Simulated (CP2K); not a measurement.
# ZnPt (P4/mmm) in CP2K: reference runs

How does ZnPt come out in PBE? The cell is run as given and disturbed.

Everything below comes from runs of CP2K 2026.2. Logs are shortened: lines on timing, memory, paths and dates and some standing lists are left out, and cuts for length are marked.

## Step 1: Starting point

Symmetry: P4/mmm, No. 123, tetragonal system. The conventional cell has a = 2.864 Å, b = 2.864 Å, c = 3.510 Å, α = 90.00°, β = 90.00°, γ = 90.00°. Pt (site symmetry 4/mmm) has 8 Zn at 2.68 Å and 4 Pt at 2.86 Å as nearest neighbours. Around Zn (site symmetry 4/mmm) lie 8 Pt at 2.68 Å and 4 Zn at 2.86 Å.

## Step 2: Single point, PBE

The input, znpt_scf.inp:

```
&GLOBAL
  PROJECT znpt_scf
  RUN_TYPE ENERGY_FORCE
  PRINT_LEVEL LOW
&END GLOBAL
&FORCE_EVAL
  METHOD QS
  STRESS_TENSOR ANALYTICAL
  &DFT
    BASIS_SET_FILE_NAME BASIS_MOLOPT_UZH
    POTENTIAL_FILE_NAME POTENTIAL_UZH
    &MGRID
      CUTOFF 450
      REL_CUTOFF 60
      NGRIDS 5
    &END MGRID
    &QS
      METHOD GPW
      EPS_DEFAULT 1.0E-10
    &END QS
    &KPOINTS
      SCHEME MONKHORST-PACK 9 9 8
      GAMMA_CENTERED T
      SYMMETRY T
      SYMMETRY_BACKEND SPGLIB
    &END KPOINTS
    &SCF
      SCF_GUESS ATOMIC
      EPS_SCF 1.0E-6
      MAX_SCF 100
      ADDED_MOS 13
      CHOLESKY OFF
      EPS_EIGVAL 1.0E-7
      &DIAGONALIZATION ON
        ALGORITHM STANDARD
      &END DIAGONALIZATION
      &MIXING ON
        METHOD BROYDEN_MIXING
        ALPHA 0.4
        BETA 1.5
        NBUFFER 8
      &END MIXING
      &SMEAR ON
        METHOD FERMI_DIRAC
        ELECTRONIC_TEMPERATURE [K] 580.226
      &END SMEAR
    &END SCF
    &XC
      &XC_FUNCTIONAL
        &GGA_X_PBE
        &END GGA_X_PBE
        &GGA_C_PBE
        &END GGA_C_PBE
      &END XC_FUNCTIONAL
    &END XC
    &PRINT
      &KPOINTS ON
      &END KPOINTS
      &MULLIKEN ON
      &END MULLIKEN
      &MO ON
        ENERGIES T
        OCCUPATION_NUMBERS T
        &EACH
          QS_SCF 0
        &END EACH
        ADD_LAST NUMERIC
      &END MO
      &LOWDIN ON
      &END LOWDIN
      &HIRSHFELD ON
        SHAPE_FUNCTION DENSITY
      &END HIRSHFELD
    &END PRINT
  &END DFT
  &SUBSYS
    &CELL
      A 2.8640000000 0.0000000000 0.0000000000
      B 0.0000000000 2.8640000000 0.0000000000
      C 0.0000000000 0.0000000000 3.5100000000
      PERIODIC XYZ
    &END CELL
    &COORD
      SCALED
      Pt  0.0000000000 0.0000000000 0.0000000000
      Zn  0.5000000000 0.5000000000 0.5000000000
    &END COORD
    &KIND Pt
      BASIS_SET TZVP-MOLOPT-PBE-GTH-q18
      POTENTIAL GTH-PBE-q18
    &END KIND
    &KIND Zn
      BASIS_SET TZVP-MOLOPT-PBE-GTH-q12
      POTENTIAL GTH-PBE-q12
    &END KIND
    &PRINT
      &ATOMIC_COORDINATES ON
      &END ATOMIC_COORDINATES
      &CELL ON
      &END CELL
    &END PRINT
  &END SUBSYS
  &PRINT
    &FORCES ON
    &END FORCES
    &STRESS_TENSOR ON
    &END STRESS_TENSOR
  &END PRINT
&END FORCE_EVAL
```

Potentials or basis: POTENTIAL_UZH Pt GTH-PBE-q18, Zn GTH-PBE-q12; TZVP-MOLOPT-PBE-GTH basis.

On the command line:

```bash
$ OMP_NUM_THREADS=1 cp2k.psmp -i znpt_scf.inp -o znpt_scf.out
```

znpt_scf.out:

```text

 CP2K| version string:                                       CP2K version 2026.2
 CP2K| Input file name                                              znpt_scf.inp

 GLOBAL| Force Environment number                                              1
 GLOBAL| Basis set file name                                    BASIS_MOLOPT_UZH
 GLOBAL| Potential file name                                       POTENTIAL_UZH
 GLOBAL| MM Potential file name                                     MM_POTENTIAL
 GLOBAL| Coordinate file name                                      __STD_INPUT__
 GLOBAL| Method name                                                        CP2K
 GLOBAL| Project name                                                   znpt_scf
 GLOBAL| Run type                                                   ENERGY_FORCE
 GLOBAL| FFT library                                                       FFTW3
[... 6 lines left out ...]
 GLOBAL| Total number of message passing processes                             1
 GLOBAL| Number of threads for this process                                    1
 GLOBAL| CPU model name                                                  UNKNOWN

 CELL| Volume [angstrom^3]:                                            28.790761
 CELL| Vector a [angstrom]:       2.864     0.000     0.000   |a| =     2.864000
 CELL| Vector b [angstrom]:       0.000     2.864     0.000   |b| =     2.864000
 CELL| Vector c [angstrom]:       0.000     0.000     3.510   |c| =     3.510000
 CELL| Angle (b,c), alpha [degree]:                                    90.000000
 CELL| Angle (a,c), beta  [degree]:                                    90.000000
 CELL| Angle (a,b), gamma [degree]:                                    90.000000
 CELL| Numerically orthorhombic:                                             YES
 CELL| Periodicity                                                           XYZ

 CELL_REF| Volume [angstrom^3]:                                        28.790761
 CELL_REF| Vector a [angstrom     2.864     0.000     0.000   |a| =     2.864000
 CELL_REF| Vector b [angstrom     0.000     2.864     0.000   |b| =     2.864000
 CELL_REF| Vector c [angstrom     0.000     0.000     3.510   |c| =     3.510000
 CELL_REF| Angle (b,c), alpha [degree]:                                90.000000
 CELL_REF| Angle (a,c), beta  [degree]:                                90.000000
 CELL_REF| Angle (a,b), gamma [degree]:                                90.000000
 CELL_REF| Numerically orthorhombic:                                         YES
 CELL_REF| Periodicity                                                       XYZ

[... 8 lines left out ...]
 TOTAL NUMBERS AND MAXIMUM NUMBERS

  Total number of            - Atomic kinds:                                   2
                             - Atoms:                                          2
                             - Shell sets:                                     2
                             - Shells:                                        21
                             - Primitive Cartesian functions:                 12
                             - Cartesian basis functions:                     81
                             - Spherical basis functions:                     69

  Maximum angular momentum of- Orbital basis functions:                        3
                             - Local part of the GTH pseudopotential:          2
                             - Non-local part of the GTH pseudopotential:      5

 MODULE QUICKSTEP: ATOMIC COORDINATES IN ANGSTROM

   Atom Kind Element         X             Y             Z       Z(eff)     Mass
      1    1 Pt   78      0.000000      0.000000      0.000000  18.0000 195.0840
      2    2 Zn   30      1.432000      1.432000      1.755000  12.0000  65.3800

 SCF PARAMETERS         Density guess:                                    ATOMIC
[... 9 lines left out ...]
                        --------------------------------------------------------
                        level_shift [a.u.]:                             0.000000
                        added MOs                                        13    0
                        --------------------------------------------------------
                        Mixing method:                            BROYDEN_MIXING
                                                charge density mixing in g-space
                        --------------------------------------------------------
                        Smear method:                                FERMI_DIRAC
                        Electronic temperature [K]:                        580.2
                        Electronic temperature [a.u.]:                  1.84E-03
[... 13 lines left out ...]
 BRILLOUIN| Symmetry reduction method                                    SPGLIB
 BRILLOUIN| Wavefunction type                                            COMPLEX
 BRILLOUIN| List of Kpoints [2 Pi/Bohr]                                       75
 BRILLOUIN| Number           Weight            X              Y              Z
 BRILLOUIN|     1           0.01235       -0.44444       -0.44444       -0.37500
 BRILLOUIN|     2           0.01235       -0.44444       -0.44444       -0.25000
 BRILLOUIN|     3           0.01235       -0.44444       -0.44444       -0.12500
 BRILLOUIN|     4           0.00617       -0.44444       -0.44444        0.00000
 BRILLOUIN|     5           0.00617       -0.44444       -0.44444        0.50000
 BRILLOUIN|     6           0.02469       -0.44444       -0.33333       -0.37500
[... 32 lines left out ...]
 BRILLOUIN|    39           0.01235       -0.33333       -0.11111        0.00000
 BRILLOUIN|    40           0.01235       -0.33333       -0.11111        0.50000
 [... further k-points ...]
 *******************************************************************************

 Extrapolation method: initial_guess

 Number of electrons:                                                         30
 Number of occupied orbitals:                                                 15
 Number of molecular orbitals:                                                28

 Number of orbital functions:                                                 69
 Number of independent orbital functions:                                     69

 SCF WAVEFUNCTION OPTIMIZATION

  Step     Update method      Time    Convergence         Total energy    Change
  ------------------------------------------------------------------------------
     1 NoMix/Diag. 0.40E+00    8.2     1.53639076      -181.1819727933 -1.81E+02
     2 Broy./Diag. 0.40E+00    6.2     0.08300376      -181.8596405695 -6.78E-01
     3 Broy./Diag. 0.40E+00    6.3     0.08556919      -181.2030883516  6.57E-01
     4 Broy./Diag. 0.40E+00    6.3     0.02776856      -180.8057325942  3.97E-01
     5 Broy./Diag. 0.40E+00    6.3     0.00422202      -180.8076204754 -1.89E-03
     6 Broy./Diag. 0.40E+00    6.4     0.00325596      -180.8184981605 -1.09E-02
     7 Broy./Diag. 0.40E+00    6.3     0.00189317      -180.8146247100  3.87E-03
     8 Broy./Diag. 0.40E+00    6.3     0.00020564      -180.8148162984 -1.92E-04
     9 Broy./Diag. 0.40E+00    6.3     0.00034869      -180.8153706549 -5.54E-04
    10 Broy./Diag. 0.40E+00    6.3     0.00004640      -180.8154451626 -7.45E-05
    11 Broy./Diag. 0.40E+00    6.3     0.00001343      -180.8154210192  2.41E-05
    12 Broy./Diag. 0.40E+00    6.3     0.00001343      -180.8154193706  1.65E-06
    13 Broy./Diag. 0.40E+00    6.4     0.00000154      -180.8154208455 -1.47E-06
    14 Broy./Diag. 0.40E+00    6.4     0.00000081      -180.8154209048 -5.93E-08

  *** SCF run converged in    14 steps ***

  Electronic density on regular grids:        -29.9999999979        0.0000000021
  Core density on regular grids:               29.9999999978       -0.0000000022
  Total charge density on r-space grids:       -0.0000000001
  Total charge density g-space grids:          -0.0000000001

  Overlap energy of the core charge distribution:               0.00000000044785
  Self energy of the core charge distribution:               -262.49091051152834
  Core Hamiltonian energy:                                     66.18348872303767
  Hartree energy:                                              36.28505324081964
  Exchange-correlation energy:                                -20.79291958284107
  Electronic entropic energy:                                  -0.00013277516402
  Fermi energy:                                                 0.42350621395958

  Total energy:                                              -180.81542090480730
  Total energy (extrapolated to T->0):                       -180.81535451722530

 MO| EIGENVALUES AND OCCUPATION NUMBERS FOR K POINT 1
 MO|
 MO|  Index      Eigenvalue [a.u.]        Eigenvalue [eV]             Occupation
 MO|      1              -3.180043             -86.533370               2.000000
 MO|      2              -1.518740             -41.327006               2.000000
 MO|      3              -1.518730             -41.326756               2.000000
 MO|      4              -1.515302             -41.233463               2.000000
 MO|      5               0.146828               3.995391               2.000000
 MO|      6               0.153074               4.165353               2.000000
[... 462 lines left out ...]
 MO|     27               1.417649              38.576196               0.000000
 MO|     28               1.453788              39.559585               0.000000
 MO| Sum:                                                              30.000000
 MO| E(Fermi):            0.423506 a.u.         11.524190 eV

 [... the levels of further k-points ...]

 !-----------------------------------------------------------------------------!
                     Mulliken Population Analysis

 #  Atom  Element  Kind  Atomic population                           Net charge
       1     Pt       1         17.988753                              0.011247
       2     Zn       2         12.011247                             -0.011247
 # Total charge                             30.000000                  0.000000

 !-----------------------------------------------------------------------------!

 !-----------------------------------------------------------------------------!
                           Hirshfeld Charges

  #Atom  Element  Kind  Ref Charge     Population                    Net charge
      1       Pt     1      18.000         18.074                        -0.074
      2       Zn     2      12.000         11.926                         0.074

  Total Charge                                                           -0.000
 !-----------------------------------------------------------------------------!

 LOWDIN POPULATION ANALYSIS

 #  Atom  Element  Kind  Atomic population                           Net charge
       1     Pt       1         17.249828                              0.750172
       2     Zn       2         12.750172                             -0.750172
 # Total charge                             30.000000                  0.000000

 ENERGY| Total FORCE_EVAL ( QS ) energy [hartree]           -180.815421236406422

 FORCES| Atomic forces [hartree/bohr]
 FORCES|   Atom     x               y               z               |f|
 FORCES|      1  1.35325752E-08  1.35309327E-08  1.57693647E-08   2.47969674E-08
 FORCES|      2  6.29418575E-09  6.29586222E-09 -3.40220998E-12   8.90250902E-09
 FORCES| Sum     1.98267610E-08  1.98267949E-08  1.57659625E-08
 FORCES| Total atomic force                                       3.21678072E-08

 STRESS| Analytical stress tensor [bar]
 STRESS|                        x                   y                   z
 STRESS|      x        3.29930593420E+04   1.00351385106E-02   9.19689139122E-03
 STRESS|      y        1.00351385106E-02   3.29930593440E+04   9.20031631971E-03
 STRESS|      z        9.19689139122E-03   9.20031631971E-03   2.67724619318E+04
 STRESS| 1/3 Trace                                             3.09195268726E+04
 STRESS| Determinant                                           2.91429483141E+13

 STRESS| Eigenvectors and eigenvalues of the analytical stress tensor [bar]
 STRESS|                        1                   2                   3
 STRESS| Eigenvalues   2.67724619318E+04   3.29930493079E+04   3.29930693782E+04
 STRESS|      x          -0.000001478456      0.707141276577      0.707072284112
 STRESS|      y          -0.000001479006     -0.707072284113      0.707141276576
 STRESS|      z           0.999999999998     -0.000000000287      0.000002091241
```

It took 1.8 min on 1 thread of Arm Neoverse V2, shared host; peak memory 0.42 GiB.

Results:

```yaml
Free_energy: -4920.2378 eV
Pressure: 3.1 GPa
Band_gap_on_the_k_mesh: none (metal or under the smearing width)
Mulliken_charges: Pt +0.01; Zn -0.01 e
Hirshfeld_charges: Pt -0.07; Zn +0.07 e
```

Stress tensor (GPa, compression positive):
```
3.30 0.00 0.00
0.00 3.30 0.00
0.00 0.00 2.68
```

Caveat: Mulliken charges move with the basis; the basis of atomic orbitals isn't converged, which shifts pressures, moduli and gaps. The run has no spin-orbit coupling, so splittings on Pt are missing.

(Continued in part 2 of 2.)
